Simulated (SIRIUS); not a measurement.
GaAs:

```
As Ga
1.0
     2.67506    0.00000    0.00000
     0.00000    5.26948    0.00000
     0.00000    0.00000    2.82210
As Ga
1 1
Cartesian
  0.0000 0.0000 0.0017
  0.0000 2.6347 1.8326
```

Measurements of this composition are mostly on another form, of space group No. 216.

| Item | Value |
| --- | --- |
| Program | SIRIUS 7.10.0 |
| Task | single point |
| Functional | PBE |
| Potentials or basis | PseudoDojo 0.4.1 PBE standard (scalar relativistic) |
| Cutoff | 1152 eV |
| Density cutoff | 4606 eV |
| k mesh | 10 × 5 × 9 |
| Occupations | fermi-dirac, width 0.05 eV |
| Spin | no spin polarisation |

On this cell: pressure 0.0 GPa; largest force 0.060 eV/Å; band gap on the k mesh none (metal or under the smearing width).

The same run follows on a disturbed copy (atoms moved at random, drawn with an rms of 0.05 Å):

```
As Ga
1.0
     2.67506    0.00000    0.00000
     0.00000    5.26948    0.00000
     0.00000    0.00000    2.82210
As Ga
1 1
Direct
  0.99982 0.00638 0.99625
  0.97303 0.50169 0.64582
```

Q: What changes?

A: The energy (extrapolated to zero smearing) moves by +0.7 meV/atom; pressure 0.0 GPa; largest force 0.082 eV/Å; band gap on the k mesh none (metal or under the smearing width).

Forces in eV/Å, atoms in the order of the input:
```
As  -0.025 -0.051 -0.059
Ga   0.025  0.050  0.059
```

Stress tensor (GPa, compression positive):
```
-1.37  0.00  0.01
 0.00  0.77 -0.08
 0.01 -0.08  0.66
```

Run times: of two timed runs behind this (PBE single point; inputs of 2 atoms), the shorter took 90 s of wall time and the longer 3.9 min, on one thread of Arm Neoverse V2. The hosts were shared, so the times are rough.
